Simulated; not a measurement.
An 8-atom cell of Mg3ZnO4 (P4/mmm) from a materials database was relaxed with 3 functionals in a plane-wave code, cell and atoms free, the symmetry of the start kept (meshes: PBE 8×8×4, r2SCAN 8×8×4, PBEsol 8×8×4). Spin-unpolarised throughout; all numbers are computed.

The r2SCAN result:
```
CELL_PARAMETERS angstrom
2.98653 0.00000 0.00000
0.00000 2.98653 0.00000
0.00000 0.00000 8.43889
ATOMIC_POSITIONS crystal
Mg 0.50000 0.50000 0.75051
Mg 0.00000 0.00000 0.50000
Mg 0.50000 0.50000 0.24949
Zn 0.00000 0.00000 0.00000
O 0.00000 0.00000 0.25239
O 0.50000 0.50000 0.00000
O 0.00000 0.00000 0.74761
O 0.50000 0.50000 0.50000
```

The symmetry is P4/mmm (No. 123, tetragonal); a = 2.987 Å, c = 8.439 Å in the conventional setting, 9.41 Å³ an atom. Mg has 6 O at 2.11 Å; Mg has 6 O at 2.09–2.11 Å; Zn has 6 O at 2.11–2.13 Å; O has 5 Mg at 2.09–2.11 Å and 1 Zn at 2.13 Å; O has 2 Mg at 2.11 Å and 4 Zn at 2.11 Å; O has 6 Mg at 2.11 Å.

Q: What lattice does PBEsol give?

A: a = 2.991 Å, c = 8.450 Å; the volume differs by +0.5 % from r2SCAN's. Mg has 6 O at 2.10–2.12 Å; Zn has 6 O at 2.12–2.13 Å (further sites aren't listed).

Q: How does the cell change with PBE?

A: a = 3.024 Å, c = 8.545 Å; the volume differs by +3.8 % from r2SCAN's. Mg is surrounded by 6 O at 2.13–2.14 Å; Mg is surrounded by 6 O at 2.11–2.14 Å; Zn is surrounded by 6 O at 2.14–2.16 Å (further sites aren't listed).

Wall time of the runs with 8 atoms in the input: PBE band structure, 8.8 s; PBE relaxation, 19 s; PBEsol relaxation, 30 s; r2SCAN relaxation, 45 s. They ran on 4 threads of AMD EPYC (Zen 3). Launch command: `dft run input.yaml --threads 4 --pin off --max-ram 6451MiB --backend cpu --events-out ev --progress --plain --runs-dir out`. This isn't a like-for-like benchmark. The hosts were shared with other jobs. The program was a development build.
